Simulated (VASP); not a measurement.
A run of VASP 6.6.1:

The input INCAR:

```
  PREC = Accurate
  ENCUT = 600
  EDIFF = 1E-6
  ISMEAR = 1
  SIGMA = 0.1
  LREAL = False
  LASPH = True
  NELM = 80
  ALGO = Normal
  ISIF = 3
  LWAVE = False
  LCHARG = False
  GGA = PS
  IBRION = 2
  NSW = 90
  EDIFFG = -0.01
  KPAR = 2
```

File KPOINTS:

```
regular mesh
0
Gamma
  15 15 3
```

The input POSCAR:

```
Ti2AlN
1.0
    2.9800311064      0.0000000000      0.0000000000
   -1.4900155532      2.5807826422      0.0000000000
    0.0000000000      0.0000000000     13.6244032900
Ti Al N
4 2 2
Direct
    0.3333333300      0.6666666700      0.0858433200
    0.6666666700      0.3333333300      0.5858433200
    0.6666666700      0.3333333300      0.9141566800
    0.3333333300      0.6666666700      0.4141566800
    0.3333333300      0.6666666700      0.7500000000
    0.6666666700      0.3333333300      0.2500000000
    0.0000000000      0.0000000000      0.0000000000
    0.0000000000      0.0000000000      0.5000000000
```

Potentials or basis: VASP PAW PBE potentials, release 64 (Ti_sv, Al, N).

The run is started by

```sh
$ cat potpaw_PBE.64/Ti_sv/POTCAR potpaw_PBE.64/Al/POTCAR potpaw_PBE.64/N/POTCAR > POTCAR
$ mpirun -np 2 vasp_std > vasp.out
```

Hardware: 2 MPI ranks on Intel(R) Xeon(R) Platinum 8488C (Sapphire Rapids), with other jobs on the host.

Q: Estimate the wall time of this run.

A: Run time: 5.4 min on 2 MPI ranks on Intel(R) Xeon(R) Platinum 8488C (Sapphire Rapids), with other jobs on the host, peak memory 0.38 GiB a rank. Counts: scf iterations 50, k points 54, ion steps 5.
